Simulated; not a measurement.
# HfS: energy over the lattice constants a and c, part 2 of 3

A grid of calculations on HfS (P-6m2, No. 187; 2 atoms in the cell), to see where the energy is lowest and how it rises around there.

DFT PBE, scalar-relativistic, plane waves, PAW.

## 4. Changed: ecutwfc 25.7 Ry, xc pbesol

input.yaml

```yaml
crystal:
  lattice:
    - [3.3980167176, 0.0, 0.0]
    - [-1.6990083588, 2.9427687999, 0.0]
    - [0.0, 0.0, 3.451989144]
  atoms:
    - { symbol: Hf, position: [0.0, 0.0, 0.0] }
    - { symbol: S, position: [0.6666666667, 0.3333333333, 0.5] }
basis:
  ecutwfc: "25.7 Ry"
kpoints:
  mp_grid: { grid: [15, 15, 12] }
hamiltonian:
  xc: pbesol
  pseudopotentials: { kind: paw, paw: { folder: soft_1 } }
scf:
  occupations: { method: gaussian, width: 0.1 }
output:
  forces: true
  eigenvalues: true
  stress: true
```

Run with:

```
> dft run input.yaml --threads 1 --pin off --max-ram 2048MiB --backend cpu --events-out ev --progress --plain --runs-dir out
```

What it wrote, shortened:

```text
Warning: basis.ecutwfc = 349.6663132609458 eV is below the records' recommended 420 eV, and the density's cutoff is lower with it unless basis.ecutrho_ratio is high enough to keep the records' density cutoff: compare with a run at a higher cutoff
Warning: <dir> the record states the generating functional pbe (its physics header spells it `PBE`), which answers neither for hamiltonian.xc's functional nor for the pbesol family's — results may be inconsistent (PPs are generated against a specific XC)
[...]
Warning: RAYON_NUM_THREADS=1 ignored (pool sized by the plan → 1); use --threads N
[...]
Pseudopotentials: kind: paw
[...]
Free energy (F): -16486.962600 eV
[...]
E sigma→0 (E₀):  -16486.962107 eV
Entropy (-TS):   -0.000987 eV (-0.494 meV/atom)
Fermi energy:    17.104450 eV
[...]
--- Forces (eV/Å), atoms counted from 1 ---
  atom   1  Hf     0.00000000     0.00000000     0.00000000
  atom   2  S     -0.00000000     0.00000000     0.00000000
[...]
--- Stress (GPa, compression-positive) ---
       -5.192489       0.000000      -0.000000
        0.000000      -5.192489      -0.000000
       -0.000000      -0.000000      -6.021469
  P = ⅓ Tr σ = -5.4688 GPa (-54.688 kbar)
--- Band table (eV; the first three rows and the last of 189) ---
  k-point 0: bands = ["-45.5589", "-14.2895", "-14.0336", "-14.0336", "0.8491", "4.4786", "4.4799", "4.4799", "4.4812", "4.4812", "4.5207", "4.5606", "13.1151", "13.1151", "13.2758", "13.9702", "18.5243", "19.5746", "19.5746", "19.9681"]
[...]
```

It took 18 s on 1 thread of Arm Neoverse N1, shared host; peak memory 0.37 GiB.

```
    run     ending   energy change  pressure (GPa)  gap (eV)  force (eV/Å)  cycles     time
 step 3  converged               -             0.0      0.00          0.00       -  2.1 min
variant  converged  not comparable            -5.5      0.00          0.00       8     18 s
```

After a change of functional the difference of the totals has no physical meaning; the pressure goes from 0.0 to -5.5 GPa. The cutoff changed too. The cutoff is under what these potentials recommend, as the log warns, so basis error is mixed in.

## 5. Reference run

input.yaml

```yaml
crystal:
  lattice:
    - [3.3980167176, 0.0, 0.0]
    - [-1.6990083588, 2.9427687999, 0.0]
    - [0.0, 0.0, 3.451989144]
  atoms:
    - { symbol: Hf, position: [0.0, 0.0, 0.0] }
    - { symbol: S, position: [0.6666666667, 0.3333333333, 0.5] }
basis:
  ecutwfc: 420
kpoints:
  mp_grid: { grid: [15, 15, 14] }
hamiltonian:
  xc: pbe
  pseudopotentials: { kind: paw, paw: { folder: soft_1 } }
scf:
  occupations: { method: gaussian, width: 0.15 }
output:
  forces: true
  stress: true
  eigenvalues: true
```

Run with:

```
> dft run input.yaml --threads 1 --pin off --max-ram 2048MiB --backend cpu --events-out ev --progress --plain --runs-dir out
```

What it wrote, shortened:

```text
[...]
SCF converged after 8 iterations
Free energy (F): -16627.257361 eV
[...]
E sigma→0 (E₀):  -16627.256515 eV
Entropy (-TS):   -0.001693 eV (-0.847 meV/atom)
Fermi energy:    17.252380 eV
[...]
--- Forces (eV/Å), atoms counted from 1 ---
  atom   1  Hf     0.00000000     0.00000000     0.00000000
  atom   2  S     -0.00000000     0.00000000     0.00000000
[...]
--- Stress (GPa, compression-positive) ---
       -0.004253       0.000000      -0.000000
        0.000000      -0.004253      -0.000000
       -0.000000      -0.000000      -0.012219
  P = ⅓ Tr σ = -0.0069 GPa (-0.069 kbar)
--- Band table (eV; the first three rows and the last of 216) ---
  k-point 0: bands = ["-45.4631", "-14.1919", "-13.9377", "-13.9377", "0.9527", "4.5878", "4.5896", "4.5896", "4.5919", "4.5919", "4.6313", "4.6708", "13.2292", "13.2292", "13.3780", "14.1399", "18.7056", "19.7529", "19.7529", "20.1103"]
[...]
```

Run time: 24 s. Hardware: 1 thread of Arm Neoverse N1, shared host; peak memory 0.42 GiB.

## 6. The grid

The energy is mapped over the lattice constants a and c of the conventional cell.

The axes are (1) lattice constant a (and b): 7 values from 3.160 to 3.636 Å; (2) lattice constant c: 7 values from 3.038 to 3.866 Å.

Nothing else is relaxed (symmetry fixes all fractional coordinates). Energies count from the relaxed crystal. Points are written as (first, second).

Below, 8 of the grid's runs; all are launched alike.

## 7. Point (3.319 Å, 3.314 Å)

Changes to input.yaml since step 5:

```diff
@@ -2,5 +2,5 @@
   lattice:
-    - [3.3980167176, 0.0, 0.0]
-    - [-1.6990083588, 2.9427687999, 0.0]
-    - [0.0, 0.0, 3.451989144]
+    - [3.3187, 0.0, 0.0]
+    - [-1.65935, 2.8740785075, 0.0]
+    - [0.0, 0.0, 3.3139]
   atoms:
@@ -21 +21,5 @@
   eigenvalues: true
+  write_density: true
+  write_potential: true
+  elf: true
+  volumetric_format: npy
```

Run with:

```
> dft run input.yaml --threads 1 --pin off --max-ram 2048MiB --backend cpu --events-out ev --progress --plain --runs-dir out
```

What it wrote:

```text
Warning: RAYON_NUM_THREADS=1 ignored (pool sized by the plan → 1); use --threads N
Engine: dft, aarch64-unknown-linux-gnu
Pseudopotentials: kind: paw
Pseudopotential: Hf, paw, valence charge 26, recommended cutoff 420 eV (normal), <dir>
Pseudopotential: S, paw, valence charge 6, recommended cutoff 420 eV (normal), <dir>
Functional definition: PBE
  parameter kappa = 0.804
  parameter beta = 0.06672455060314922
  exchange = pbe_x(kappa = kappa, mu = beta*pi^2/3)
  correlation = pbe_c(beta = beta)
Crystal: 2 atoms, lattice volume = 31.609 Å³
Basis set: ecut = 420 eV, 635 PW (Γ), exchange–correlation on 48×48×48 points (8 copies of the dense FFT grid, shifted against one another)
Bands: 20, of which v1, the nominal top of the filled ones, is band 16 counted from 1 (15 counted from 0)
Symmetry: 12 space group operations
Space group: P-6m2 (ITA 187), of the structure as read, at distance tolerance 3.2e-5 Å
k-points: 216 of 3150 (time reversal used)
Non-local potential: Hf, projectors of the file, l = 0: 3, l = 1: 2, l = 2: 2, l = 3: 3
Non-local potential: S, projectors of the file, l = 0: 2, l = 1: 2, l = 2: 1
PAW form: soft (Blöchl's): semilocal exchange-correlation on the pseudo side does not see the compensation charge
PAW one-centre angular grid: Hf, 590 points (default); XC on 64 Gauss nodes
PAW one-centre angular grid: S, 110 points (default); XC on 64 Gauss nodes
Initial density: superposition of atomic densities (chi_scale 0.1, normalization cell, long waves kept (reshape's long-wave potential 0.00 eV rms))
Initial wavefunctions: pseudopotential atomic-orbital guess
Functional: x = pbe(κ = 0.804, μ = 0.2195149727645171), c = pbe(β = 0.06672455060314922)
SCF iter   1: F=—  HF=-16627.414552 eV  |F-HF|=—  |Δ(HF+E_count)|=         —  Δρ=4.89e-2  dr2=1.02e0  ethr=3.10e-3  ⟨swp⟩=5.6  Hψ=19900  notcnv=0
preconditioner: auto → none  [metal: Δε(μ)=0.063 eV  Ē_g=17.911 eV  σ=0.150 eV  W_gap=0.23  n_scr=8 (ndim 8)  ℏωp=36.2 eV  f_vac=0.000  D(μ)=0.14/eV (n_scr^D=0)  sad-step TF]
SCF iter   2: F=—  HF=-16627.208591 eV  |F-HF|=—  |Δ(HF+E_count)|=   2.06e-1  Δρ=2.67e-2  dr2=2.98e-1  ethr=3.10e-3  ⟨swp⟩=2.0  Hψ=6896  notcnv=0
SCF iter   3: F=—  HF=-16627.137523 eV  |F-HF|=—  |Δ(HF+E_count)|=   7.11e-2  Δρ=7.17e-3  dr2=1.22e-2  ethr=9.31e-4  ⟨swp⟩=2.0  Hψ=7781  notcnv=0
SCF iter   4: F=—  HF=-16627.113170 eV  |F-HF|=—  |Δ(HF+E_count)|=   2.44e-2  Δρ=2.56e-3  dr2=1.36e-3  ethr=3.80e-5  ⟨swp⟩=2.7  Hψ=10232  notcnv=0
SCF iter   5: F=—  HF=-16627.114041 eV  |F-HF|=—  |Δ(HF+E_count)|=   8.71e-4  Δρ=6.56e-4  dr2=1.82e-4  ethr=4.24e-6  ⟨swp⟩=2.0  Hψ=6901  notcnv=0
SCF iter   6: F=—  HF=-16627.113927 eV  |F-HF|=—  |Δ(HF+E_count)|=   1.14e-4  Δρ=1.06e-4  dr2=1.52e-6  ethr=5.68e-7  ⟨swp⟩=2.0  Hψ=7782  notcnv=0
SCF iter   7: F=—  HF=-16627.113922 eV  |F-HF|=—  |Δ(HF+E_count)|=   5.30e-6  Δρ=2.95e-5  dr2=1.71e-7  ethr=4.74e-9  ⟨swp⟩=2.7  Hψ=8381  notcnv=0
SCF iter   8: F=-16627.113922 eV  HF=-16627.113922 eV  |F-HF|=2.55e-10  |Δ(HF+E_count)|=   8.99e-9  Δρ=2.10e-6  dr2=4.42e-10  ethr=3.13e-10  ⟨swp⟩=11.5  Hψ=35862  notcnv=0
SCF 1 converged in 8 iterations: F = -16627.113922 eV  dr2 = 4.42e-10
SCF converged after 8 iterations
Free energy (F): -16627.113922 eV
Harris-Foulkes:  -16627.113922 eV  (|F-HF|=2.55e-10)
Internal energy: -16627.112349 eV  (E = F + TS)
E sigma→0 (E₀):  -16627.113135 eV
Entropy (-TS):   -0.001573 eV (-0.787 meV/atom)
Fermi energy:    18.895050 eV
--- Per-component energies (eV) ---
  E_band       = 53.636515
  E_kinetic    = 523.530251
  E_local      = -6726.194454  (includes V_loc(G=0)·N_el)
  E_nonlocal   = 93.578082
  E_hartree    = 3287.595095
  E_xc         = -359.326462
  E_vxc        = -343.001564  (∫ρ·V_xc dr)
  E_paw        = -8306.357823  (= ΣΔE_a)
  E_vpaw       = -69.466476  (= ΣTr[D̂ρ^β])
  E_aug_tail   = 0.000074  (compensation charges beyond the density's cutoff)
  E_ewald      = -5139.937113
  E_smearing   = -0.001573  (= −TS)
  E_closure    = -0.000000  (closes the sum)
  Σ components = -16627.113922   (vs F -16627.113922, Δ=0.00e0)
--- Forces (eV/Å), atoms counted from 1 ---
  atom   1  Hf     0.00000000    -0.00000000     0.00000000
  atom   2  S      0.00000000    -0.00000000     0.00000000
  max |Σ_I F_I| component: 1.20e-16 eV/Å
--- Stress (GPa, compression-positive) ---
       14.613652      -0.000000      -0.000000
       -0.000000      14.613652      -0.000000
       -0.000000      -0.000000      20.061100
  P = ⅓ Tr σ = 16.4295 GPa (164.295 kbar)
--- Band table (eV; the first three rows and the last of 216) ---
  k-point 0: bands = ["-43.4385", "-12.1941", "-11.9406", "-11.9406", "2.1540", "6.6273", "6.6276", "6.6276", "6.6315", "6.6315", "6.6653", "6.7194", "14.6679", "14.6679", "15.2719", "15.5824", "20.9827", "21.7451", "21.7451", "22.2275"]
  k-point 1: bands = ["-43.4378", "-12.2157", "-11.9389", "-11.9389", "2.2293", "6.6253", "6.6270", "6.6270", "6.6324", "6.6324", "6.6653", "6.7195", "14.4285", "14.6980", "14.6980", "16.3562", "21.0116", "21.0116", "21.1363", "22.9140"]
  k-point 2: bands = ["-43.4360", "-12.2755", "-11.9340", "-11.9340", "2.4471", "6.6202", "6.6241", "6.6241", "6.6361", "6.6361", "6.6651", "6.7195", "13.3920", "14.7820", "14.7820", "17.2435", "20.1851", "20.1851", "21.5359", "23.3879"]
  k-point 215: bands = ["-43.3988", "-12.4503", "-12.2433", "-12.1930", "4.1540", "6.6333", "6.6357", "6.6453", "6.6458", "6.6663", "6.7009", "6.7372", "11.1882", "12.1074", "13.7990", "18.6556", "21.6709", "23.3499", "23.7711", "25.2506"]
```

Run time: 33 s. Hardware: 1 thread of Arm Neoverse N1, shared host; peak memory 0.4 GiB.

Density in a lattice plane of the grid's cell (edges 3.32 and 3.31 Å, at 0.000 of the third edge), which holds Hf.

Values in e/Å³, 12 rows by 12 columns:
```
35.90 21.92  6.06  1.16  0.38  0.22  0.21  0.22  0.38  1.16  6.06 21.92
 9.49  6.11  2.04  0.62  0.30  0.24  0.23  0.24  0.30  0.62  2.04  6.11
 1.59  1.17  0.62  0.35  0.29  0.29  0.30  0.29  0.29  0.35  0.62  1.17
 0.43  0.38  0.30  0.29  0.33  0.38  0.40  0.38  0.33  0.29  0.30  0.38
 0.22  0.22  0.24  0.29  0.38  0.47  0.50  0.47  0.38  0.29  0.24  0.22
 0.19  0.20  0.23  0.30  0.41  0.50  0.54  0.50  0.41  0.30  0.23  0.20
 0.22  0.22  0.24  0.29  0.38  0.47  0.50  0.47  0.38  0.29  0.24  0.22
 0.43  0.38  0.30  0.29  0.33  0.38  0.40  0.38  0.33  0.29  0.30  0.38
 1.59  1.17  0.62  0.35  0.29  0.29  0.30  0.29  0.29  0.35  0.62  1.17
 9.49  6.11  2.04  0.62  0.30  0.24  0.23  0.24  0.30  0.62  2.04  6.11
35.90 21.92  6.06  1.16  0.38  0.22  0.21  0.22  0.38  1.16  6.06 21.92
59.56 35.78  9.39  1.56  0.43  0.22  0.20  0.22  0.43  1.56  9.39 35.78
```
Columns run along the first of these edges and rows up along the second, over one cell in 12 and 12 even steps from the bottom left corner. Atoms in the plane (fractional): Hf at (1.00, 0.00).

ELF in the same plane.

Ten even steps from ' ' (0.14) to '@' (0.85):
```
@@@@@@@@%%##++::    ..::::::..    ::++##%%@@@@@@
@@@@@@@@%%**--..    ..::::::..    ..--**%%@@@@@@
@@@@%%%%**==::      ..::--::..      ::==**%%%%@@
%%%%##++==::      ..--======--..      ::==++##%%
**++==--..      ..--==++++++==--..      ..--==++
::::..        ..--++**********++--..        ..::
            ::==++**##########**++==::          
        ..::==++**##%%%%%%%%%%##**++==::..      
........::--++**##%%%%%%%%%%%%%%##**++--::......
......::--==++**##%%%%%%%%%%%%%%##**++==--::....
........::--++**##%%%%%%%%%%%%%%##**++--::......
        ..::==++**##%%%%%%%%%%##**++==::..      
            ::==++**##########**++==::          
::::..        ..--++**********++--..        ..::
**++==--..      ..--==++++++==--..      ..--==++
%%%%##++==::      ..--======--..      ::==++##%%
@@@@%%%%**==::      ..::--::..      ::==**%%%%@@
@@@@@@@@%%**--..    ..::::::..    ..--**%%@@@@@@
@@@@@@@@%%##++::    ..::::::..    ::++##%%@@@@@@
@@@@@@@@@@##++::..  ..::::::..  ..::++##@@@@@@@@
```
Columns run along the first of these edges and rows up along the second, over one cell in 24 and 20 even steps from the bottom left corner. Atoms in the plane (fractional): Hf at (1.00, 0.00).

Both are smooth fields of the valence electrons: close to the nuclei they are not physical.

Outside the cores ELF peaks at 0.87 beside S, off the lines to its neighbours, 0.9 Å from S; 0.77 between the atoms, 1.9 Å from Hf.

Energy on the map's scale: 72 meV/atom.

## 8. Point (3.319 Å, 3.866 Å)

Changes to input.yaml since step 7:

```diff
@@ -4,3 +4,3 @@
     - [-1.65935, 2.8740785075, 0.0]
-    - [0.0, 0.0, 3.3139]
+    - [0.0, 0.0, 3.8662]
   atoms:
@@ -21,5 +21 @@
   eigenvalues: true
-  write_density: true
-  write_potential: true
-  elf: true
-  volumetric_format: npy
```

Run with:

```
> dft run input.yaml --threads 1 --pin off --max-ram 2048MiB --backend cpu --events-out ev --progress --plain --runs-dir out
```

What it wrote, shortened:

```text
Warning: RAYON_NUM_THREADS=1 ignored (pool sized by the plan → 1); use --threads N
[...]
Pseudopotentials: kind: paw
Pseudopotential: Hf, paw, valence charge 26, recommended cutoff 420 eV (normal), <dir>
Pseudopotential: S, paw, valence charge 6, recommended cutoff 420 eV (normal), <dir>
Functional definition: PBE
[...]
Crystal: 2 atoms, lattice volume = 36.877 Å³
[...]
--- Stress (GPa, compression-positive) ---
       -1.793677      -0.000000      -0.000000
        0.000000      -1.793677      -0.000000
       -0.000000      -0.000000     -22.068919
  P = ⅓ Tr σ = -8.5521 GPa (-85.521 kbar)
--- Band table (eV; the first three rows and the last of 216) ---
  k-point 0: bands = ["-47.0253", "-15.7852", "-15.3896", "-15.3896", "0.2650", "3.0092", "3.0274", "3.0274", "3.0274", "3.0274", "3.0588", "3.1100", "11.4510", "12.4036", "13.1693", "13.1693", "17.9220", "18.2524", "18.2524", "18.4274"]
[...]
```

It took 26 s on 1 thread of Arm Neoverse N1, shared host; peak memory 0.42 GiB.

Energy on the map's scale: 141 meV/atom.

## 9. Point (3.557 Å, 3.314 Å)

Changes to input.yaml since step 8:

```diff
@@ -2,5 +2,5 @@
   lattice:
-    - [3.3187, 0.0, 0.0]
-    - [-1.65935, 2.8740785075, 0.0]
-    - [0.0, 0.0, 3.8662]
+    - [3.5566, 0.0, 0.0]
+    - [-1.7783, 3.0801059511, 0.0]
+    - [0.0, 0.0, 3.3139]
   atoms:
```

Run with:

```
> dft run input.yaml --threads 1 --pin off --max-ram 2048MiB --backend cpu --events-out ev --progress --plain --runs-dir out
```

What it wrote, shortened:

```text
Warning: RAYON_NUM_THREADS=1 ignored (pool sized by the plan → 1); use --threads N
[...]
Pseudopotentials: kind: paw
Pseudopotential: Hf, paw, valence charge 26, recommended cutoff 420 eV (normal), <dir>
Pseudopotential: S, paw, valence charge 6, recommended cutoff 420 eV (normal), <dir>
Functional definition: PBE
[...]
Crystal: 2 atoms, lattice volume = 36.303 Å³
[...]
--- Stress (GPa, compression-positive) ---
       -9.451674       0.000000       0.000000
        0.000000      -9.451674       0.000000
        0.000000       0.000000       2.386561
  P = ⅓ Tr σ = -5.5056 GPa (-55.056 kbar)
--- Band table (eV; the first three rows and the last of 216) ---
  k-point 0: bands = ["-46.5275", "-15.1367", "-15.0631", "-15.0631", "0.2388", "3.5208", "3.5208", "3.5218", "3.5218", "3.5375", "3.5615", "3.5808", "11.8119", "11.8119", "13.0537", "13.6127", "17.0206", "18.8104", "18.8104", "19.1810"]
[...]
```

Run time: 30 s. Hardware: 1 thread of Arm Neoverse N1, shared host; peak memory 0.42 GiB.

That is 55 meV/atom from the zero.

## 10. Grid point (3.477 Å, 3.452 Å)

Changes to input.yaml since step 9:

```diff
@@ -2,5 +2,5 @@
   lattice:
-    - [3.5566, 0.0, 0.0]
-    - [-1.7783, 3.0801059511, 0.0]
-    - [0.0, 0.0, 3.3139]
+    - [3.4773, 0.0, 0.0]
+    - [-1.73865, 3.0114301366, 0.0]
+    - [0.0, 0.0, 3.451989144]
   atoms:
```

Run with:

```
> dft run input.yaml --threads 1 --pin off --max-ram 2048MiB --backend cpu --events-out ev --progress --plain --runs-dir out
```

What it wrote, shortened:

```text
[...]
SCF converged after 8 iterations
Free energy (F): -16627.221037 eV
[...]
E sigma→0 (E₀):  -16627.220214 eV
Entropy (-TS):   -0.001646 eV (-0.823 meV/atom)
Fermi energy:    16.388526 eV
[...]
--- Forces (eV/Å), atoms counted from 1 ---
  atom   1  Hf     0.00000000    -0.00000000     0.00000000
  atom   2  S      0.00000000    -0.00000000     0.00000000
[...]
--- Stress (GPa, compression-positive) ---
       -6.870223      -0.000000      -0.000000
        0.000000      -6.870223      -0.000000
       -0.000000      -0.000000      -4.418010
  P = ⅓ Tr σ = -6.0528 GPa (-60.528 kbar)
--- Band table (eV; the first three rows and the last of 216) ---
  k-point 0: bands = ["-46.4633", "-15.1493", "-14.9492", "-14.9492", "0.3387", "3.5833", "3.5833", "3.5851", "3.5851", "3.5868", "3.6275", "3.6561", "12.2923", "12.2923", "12.6705", "13.5205", "17.4003", "18.7851", "18.7851", "19.1367"]
[...]
```

It took 27 s on 1 thread of Arm Neoverse N1, shared host; peak memory 0.42 GiB.

On the map this point reads 18 meV/atom.

(Part 2 of 3 ends here.)
